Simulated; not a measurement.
# SCF questions for MgCr$_{2}$O$_{4}$

The cell (14 atoms) is MgCr$_{2}$O$_{4}$ as an experimental structure (space group Fd-3m). Source: COD entry 9007311, which need not be the ambient phase.

```
Mg Cr O
1.0
     0.00000    4.16640    4.16640
     4.16640    0.00000    4.16640
     4.16640    4.16640    0.00000
Mg Cr O
2 4 8
Cartesian
  6.2496 6.2496 6.2496
  4.1664 4.1664 4.1664
  1.0416 1.0416 1.0416
  1.0416 3.1248 3.1248
  3.1248 3.1248 1.0416
  3.1248 1.0416 3.1248
  7.3846 7.3846 7.3846
  3.0314 5.3014 5.3014
  5.1146 5.1146 7.3846
  5.3014 3.0314 5.3014
  7.3846 5.1146 5.1146
  3.0314 3.0314 3.0314
  5.1146 7.3846 5.1146
  5.3014 5.3014 3.0314
```

Site labels below count the atoms in this order, from 1.

The calculation used a development build ahead of 0.2.0, DFT, PBE, PAW, plane waves, scalar-relativistic.

* Plane-wave cutoff: 420 eV
* k-point mesh: 3×3×3 (Γ-centred)
* Occupations: Fermi–Dirac smearing, 0.05 eV
* Spin: collinear, starting moments Cr3 3.00, Cr4 3.00, Cr5 3.00, Cr6 3.00 μB

Moments by site are taken inside atomic spheres; the rest lies between them.

The starting density is a sum of atomic densities. β is the mixing step of the charge; the magnetisation has a step of its own, which the program sets unless it is named.

A semilocal functional without U tends to delocalise d and f electrons, and can give a metal where the real compound is an insulator. Gaps of semilocal functionals run low against measured ones. Only one magnetic start was run, with no search, so the state need not be the lowest.

Default run: converged in 11 iterations, ferromagnetic, site moments Cr3 2.42, Cr4 2.42, Cr5 2.42, Cr6 2.42 μB, total 12.00 μB per cell, a gap of 1.01 eV on the k-mesh. The search for lower states is off, and runs that name a mixer don't switch to direct minimisation.

**Question.** Outcome with Anderson, β 1.0, history 12, no preconditioner (limit 100 iterations)?

**Answer.** Converged in 16 iterations: the same free energy.

**Question.** What happens with Anderson, β 0.5, backtracking line search (limit 100 iterations)?

**Answer.** Converged in 15 iterations: the same free energy.

**Question.** What happens with Anderson, β 0.02, history 4, no preconditioner (limit 100 iterations)?

**Answer.** Converged in 41 iterations: the same free energy.

**Question.** Outcome with k-point mesh 2x2x2 (limit 100 iterations)?

**Answer.** Converged in 11 iterations: free energy shifted by +6.0 meV/atom, forces change by up to 0.004 eV/Å, pressure 5.7 GPa against 5.6.

**Question.** What happens with linear mixing, β 0.1, no preconditioner (limit 100 iterations)?

**Answer.** Converged in 88 iterations: the same free energy.

**Question.** Rank these settings by the iterations they needed, fewest first.
A. Broyden, β 0.5, history 3, no preconditioner
B. Anderson, β 0.5, backtracking line search
C. linear mixing, β 0.1, no preconditioner
D. Anderson, β 0.02, history 4, no preconditioner
E. default SCF settings

**Answer.** E (11), A (14), B (15), D (41), C (88).

Cost: 7 timed runs behind this (inputs of 14 atoms) took 3 to 20 s of wall time each (median 6.5 s), on 2 threads of Arm Neoverse V1. Launch command: `dft run input.yaml --threads 2 --pin off --max-ram 5120MiB --backend cpu --events-out ev --progress --plain --runs-dir out`. The hosts were shared with other jobs, which can slow a run.
